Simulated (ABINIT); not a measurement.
Crystal: HfRu.

```
CELL_PARAMETERS angstrom
3.23300 0.00000 0.00000
0.00000 3.23300 0.00000
0.00000 0.00000 3.23300
ATOMIC_POSITIONS crystal
Hf 0.00000 0.00000 0.00000
Ru 0.50000 0.50000 0.50000
```

* Program: ABINIT 10.8.3 (patched build)
* Task: relaxation of cell and atoms
* Functional: LDA
* Potentials or basis: JTH PAW LDA v2.0
* Cutoff: 463 eV
* k mesh: 6 × 6 × 6
* Occupations: fermi-dirac, width 0.05 eV
* Spin: spin-orbit coupling, no magnetisation

At the start: pressure -9.9 GPa; volume 16.90 Å³/atom.

Question: Where does the relaxation end?

Answer: Over 5 steps the energy falls by 26.3 meV/atom and the volume is 16.08 Å³/atom (-4.8 %); space group Pm-3m (No. 221, to 0.05 Å).

The path:
```tsv
step	energy change (eV)	largest force (eV/Å)	pressure (GPa)	volume (Å³)
1	0.0000	0.0000	-9.94	33.79
2	-0.0448	0.0000	-4.03	32.78
3	-0.0525	0.0000	0.29	32.13
4	-0.0525	0.0000	-0.01	32.17
5	-0.0525	0.0000	0.00	32.17
```

Final structure:
```cif
data_structure
_symmetry_space_group_name_H-M 'P 1'
_symmetry_Int_Tables_number 1
_cell_length_a 3.1804
_cell_length_b 3.1804
_cell_length_c 3.1804
_cell_angle_alpha 90.000
_cell_angle_beta 90.000
_cell_angle_gamma 90.000
_cell_volume 32.17
loop_
_atom_site_label
_atom_site_type_symbol
_atom_site_fract_x
_atom_site_fract_y
_atom_site_fract_z
_atom_site_occupancy
Hf1 Hf 0.00000 0.00000 0.00000 1
Ru1 Ru 0.50000 0.50000 0.50000 1
```

A run of the LDA cell relaxation with spin-orbit coupling behind this (2 atoms in its input) took 3.9 min on one thread of Arm Neoverse V1. Command: `abinit run.abi > log 2>&1`. The host was shared with other jobs.
